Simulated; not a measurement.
Gradients around a point defect in GaAs with Cd replacing Ga

Defect: Cd replacing Ga, cell charge -1, 54 atoms; a supercell of GaAs (zinc blende type, F-43m) built from a structure deposited in the COD, with the ions relaxed around the defect (PBE).

```cif
data_CdGa26As27
_symmetry_space_group_name_H-M 'F-43m'
_symmetry_Int_Tables_number 216
_cell_length_a 16.9611
_cell_length_b 16.9611
_cell_length_c 16.9611
_cell_angle_alpha 90.000
_cell_angle_beta 90.000
_cell_angle_gamma 90.000
loop_
_atom_site_label
_atom_site_type_symbol
_atom_site_symmetry_multiplicity
_atom_site_Wyckoff_symbol
_atom_site_fract_x
_atom_site_fract_y
_atom_site_fract_z
Cd Cd 4 a 0.0000 0.0000 0.0000
Ga2 Ga 48 h 0.1668 0.9985 0.1668
Ga5 Ga 16 e 0.3331 0.8331 0.1669
Ga9 Ga 16 e 0.6664 0.6664 0.3336
Ga15 Ga 24 f 0.5000 0.6672 0.5000
As28 As 16 e 0.0865 0.9135 0.0865
As29 As 24 g 0.2500 0.9170 0.2500
As33 As 48 h 0.5834 0.7506 0.4166
As41 As 16 e 0.4166 0.5834 0.4166
As54 As 4 c 0.7500 0.2500 0.7500
```

One atom of each set is listed; the run and its k-mesh use a cell of 54 atoms with edges of 11.99, 11.99, 11.99 Å.

All values are calculated (DFT, PBE, plane waves and PAW (field gradients read without the response of the frozen cores, which leaves them typically 4 to 6 % off), scalar-relativistic, 420 eV cutoff, Γ-centred 3×3×3 k-points, Fermi–Dirac smearing 0.01 eV, cell charge -1), not measured.

Conventions: |V_zz| ≥ |V_yy| ≥ |V_xx|, η = (V_xx − V_yy)/V_zz, C_Q = eQV_zz/h.

Moments used: Q(75As) = 311.0 mb; Q(69Ga) = 171.0 mb. A dash for C_Q marks nuclei without such a moment.

Problem. List the sites by distance from the defect with their parameters.

Solution. The run is not spin-polarised.

```json
{"site": "Cd", "atoms alike": "1", "distance (Å)": "0.00", "to the next image (Å)": "11.99", "V_zz (10²¹ V/m²)": "0.00", "η": "–", "C_Q (MHz)": "–"}
{"site": "As28", "atoms alike": "4", "distance (Å)": "2.54", "to the next image (Å)": "10.03", "V_zz (10²¹ V/m²)": "-9.21", "η": "0.00", "C_Q (MHz)": "-69.3"}
{"site": "Ga2", "atoms alike": "12", "distance (Å)": "4.00", "to the next image (Å)": "7.99", "V_zz (10²¹ V/m²)": "-1.69", "η": "0.93", "C_Q (MHz)": "-6.97"}
{"site": "As33", "atoms alike": "12", "distance (Å)": "4.68", "to the next image (Å)": "8.37", "V_zz (10²¹ V/m²)": "0.48", "η": "0.94", "C_Q (MHz)": "3.64"}
{"site": "Ga15", "atoms alike": "6", "distance (Å)": "5.64", "to the next image (Å)": "8.94", "V_zz (10²¹ V/m²)": "0.31", "η": "0.86", "C_Q (MHz)": "1.27"}
{"site": "As29", "atoms alike": "6", "distance (Å)": "6.16", "to the next image (Å)": "6.16", "V_zz (10²¹ V/m²)": "-2.47", "η": "0.38", "C_Q (MHz)": "-18.6"}
{"site": "Ga9", "atoms alike": "4", "distance (Å)": "6.92", "to the next image (Å)": "6.92", "V_zz (10²¹ V/m²)": "0.29", "η": "0.00", "C_Q (MHz)": "1.20"}
{"site": "As54", "atoms alike": "1", "distance (Å)": "7.34", "to the next image (Å)": "7.34", "V_zz (10²¹ V/m²)": "0.00", "η": "–", "C_Q (MHz)": "0"}
```

The nearest sites are listed, then the nearest (where missing) and the farthest of each element: 8 of 10 sites, with |V_zz| up to 0.30 on the others.

In the pure host every site is cubic and has no gradient, so all of these come from the defect and its images.

The impurity has 4 As at 2.54 Å.

The defect repeats with the cell of 54 atoms, so it feels its images. As29, Ga9 and As54 lie about as near to a second image as to the first, so V_zz and η there (zeros too) aren't those beside a lone defect. The relaxation keeps the site symmetry -43m of the start, so the impurity can't leave its site; a start off the site could end lower. A uniform background compensates the cell's charge. Without spin–orbit coupling (the program notes it for Cd) the gradients can shift by some per cent, and by up to a factor of two as the program warns. With a gap of 0.4 eV on this mesh, small gradients can still move by 0.1 × 10²¹ V/m² or more as the k-mesh gets denser. Where η is near 1 the sign of V_zz means little.

The relaxation (4 steps) took 4.1 min of wall time (16 min of CPU time) and 5.6 GiB at its peak, on 4 threads of Intel Xeon Platinum 8259CL CPU @ 2.50GHz (Skylake/Cascade Lake) (x86_64; 16 cores open to the job, memory cap 8.0 GiB, no GPU), a shared host with a load of 0.4 a core.
